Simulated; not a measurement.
Input and command of a calculation (plane waves; scalar-relativistic PAW potentials unless the input names others):

```yaml
crystal:
  lattice:
    - [-1.624699362, -2.8140618419, 0.0]
    - [1.6246993619, -2.8140618419, 0.0]
    - [0.0, -3.2828845448, 10.4076]
  atoms:
    - { symbol: Zn, position: [0.1390718167, 0.1390718167, 0.9045] }
    - { symbol: Zn, position: [0.4307218167, 0.4307218167, 0.4045] }
    - { symbol: Zn, position: [0.2432134833, 0.2432134833, 0.1545] }
    - { symbol: Zn, position: [-0.0484365167, -0.0484365167, 0.6545] }
    - { symbol: O, position: [0.6109323517, 0.6109323517, 0.09555] }
    - { symbol: O, position: [0.3192823517, 0.3192823517, 0.59555] }
    - { symbol: O, position: [0.1317740183, 0.1317740183, 0.34555] }
    - { symbol: O, position: [-0.1598759817, -0.1598759817, 0.84555] }
basis:
  ecutwfc: 420
kpoints:
  mp_grid: { grid: [9, 9, 3] }
hamiltonian:
  xc: pbe
scf:
  occupations: { method: fixed }
  max_iter: 80
output:
  forces: true
  eigenvalues: true
  stress: true
```

```bash
dft run input.yaml --threads 2 --pin off --max-ram 5120MiB --backend cpu --events-out ev --progress --plain --runs-dir out
```

Abridged log:
```
Pseudopotentials: kind: paw
Pseudopotential: Zn, paw, valence charge 12, recommended cutoff 420 eV (normal)
Pseudopotential: O, paw, valence charge 6, recommended cutoff 420 eV (normal)
Functional definition: PBE
Crystal: 8 atoms, lattice volume = 95.167 Å³
Basis set: ecut = 420 eV, 1899 PW (Γ), exchange–correlation on 48×48×150 points (8 copies of the dense FFT grid, shifted against one another)
Bands: 44, of which v1, the nominal top of the filled ones, is band 36 counted from 1 (35 counted from 0)
Symmetry: 2 space group operations
Space group: Cm (ITA 8), of the structure as read, at distance tolerance 4.6e-5 Å
k-points: 70 of 243 (time reversal used)
Initial density: superposition of atomic densities (neutral atoms: chi_scale 0, normalization atom), corrected by the library's trained network
Initial wavefunctions: pseudopotential atomic-orbital guess
Functional: x = pbe(κ = 0.804, μ = 0.21951497), c = pbe(β = 0.06672455)
SCF iter   1: F=—  HF=-15546.598903 eV  |F-HF|=—  |Δ(HF+E_count)|=         —  Δρ=1.87e-3  dr2=3.39e-3  ethr=1.77e-3  ⟨swp⟩=5.0  Hψ=9764  notcnv=0  defer=416
SCF iter   2: F=—  HF=-15546.601358 eV  |F-HF|=—  |Δ(HF+E_count)|=   2.46e-3  Δρ=8.93e-4  dr2=5.88e-4  ethr=4.71e-6  ⟨swp⟩=2.0  Hψ=6288  notcnv=0  defer=420
SCF iter   3: F=—  HF=-15546.601404 eV  |F-HF|=—  |Δ(HF+E_count)|=   4.62e-5  Δρ=4.83e-4  dr2=2.76e-4  ethr=8.17e-7  ⟨swp⟩=2.0  Hψ=5194  notcnv=0  defer=279
automatic band count: iteration 3 solves 42 bands in place of 44: the levels show a gap, and the empty bands left out lie too high to hold charge; the band table lists the bands solved (type scf.n_extra_bands for more)
SCF iter   4: F=—  HF=-15546.601428 eV  |F-HF|=—  |Δ(HF+E_count)|=   2.36e-5  Δρ=1.43e-4  dr2=3.20e-5  ethr=3.83e-7  ⟨swp⟩=2.0  Hψ=5205  notcnv=0  defer=279
SCF iter   5: F=—  HF=-15546.601403 eV  |F-HF|=—  |Δ(HF+E_count)|=   2.48e-5  Δρ=7.43e-5  dr2=6.94e-6  ethr=4.44e-8  ⟨swp⟩=2.0  Hψ=4922  notcnv=0  defer=109
SCF iter   6: F=—  HF=-15546.601404 eV  |F-HF|=—  |Δ(HF+E_count)|=   6.01e-7  Δρ=3.71e-5  dr2=1.70e-6  ethr=9.64e-9  ⟨swp⟩=2.1  Hψ=4935  notcnv=0  defer=111
SCF iter   7: F=—  HF=-15546.601404 eV  |F-HF|=—  |Δ(HF+E_count)|=   1.10e-7  Δρ=1.37e-5  dr2=1.50e-7  ethr=2.36e-9  ⟨swp⟩=2.0  Hψ=4966  notcnv=0  defer=111
SCF iter   8: F=-15546.601404 eV  HF=-15546.601404 eV  |F-HF|=8.21e-9  |Δ(HF+E_count)|=   2.83e-8  Δρ=7.97e-6  dr2=3.96e-8  ethr=1.39e-10  ⟨swp⟩=10.2  Hψ=13670  notcnv=0
SCF 1 converged in 8 iterations: F = -15546.601404 eV  dr2 = 3.96e-8
SCF converged after 8 iterations
Free energy (F): -15546.601404 eV
Harris-Foulkes:  -15546.601404 eV  (|F-HF|=8.21e-9)
Internal energy: -15546.601404 eV  (E = F + TS)
E sigma→0 (E₀):  -15546.601404 eV
Fermi energy:    7.377637 eV
--- Forces (eV/Å), atoms counted from 1 ---
  atom   1  Zn     0.00000000    -0.03085080     0.34989093
  atom   2  Zn     0.00000000    -0.00037098    -0.16647352
  atom   3  Zn     0.00000000    -0.14606876     0.09202770
  atom   4  Zn     0.00000000    -0.01173114    -0.16700261
  atom   5  O      0.00000000     0.44026760    -0.09022907
  atom   6  O      0.00000000    -0.00755559     0.12849353
  atom   7  O      0.00000000     0.01542061     0.15106940
  atom   8  O      0.00000000    -0.25910951    -0.29783775
--- Stress (GPa, compression-positive) ---
        0.906721       0.000000       0.000000
        0.000000       3.003080       1.329563
        0.000000       1.329563       6.502220
  P = ⅓ Tr σ = 3.4707 GPa (34.707 kbar)
```

One setting here is unusual or wrong in general: fixed occupations typed without regard to the gap (scf.occupations: {"method": "gaussian", "width": 0.05} → {"method": "fixed"}). For this cell it did little harm to the result: the run converged in 8 SCF iterations (reference: 8) with an energy at zero smearing within 0.01 meV/atom of the reference's, pressure 3.47 GPa, largest force 0.449 eV/Å, gap on the mesh 0.38 eV. A reference run from the same start on usual settings converged with pressure 3.47 GPa, largest force 0.449 eV/Å, gap on the mesh 0.38 eV.

It took 12 s on 2 threads of Arm Neoverse V2 (shared host), peak memory 0.46 GiB.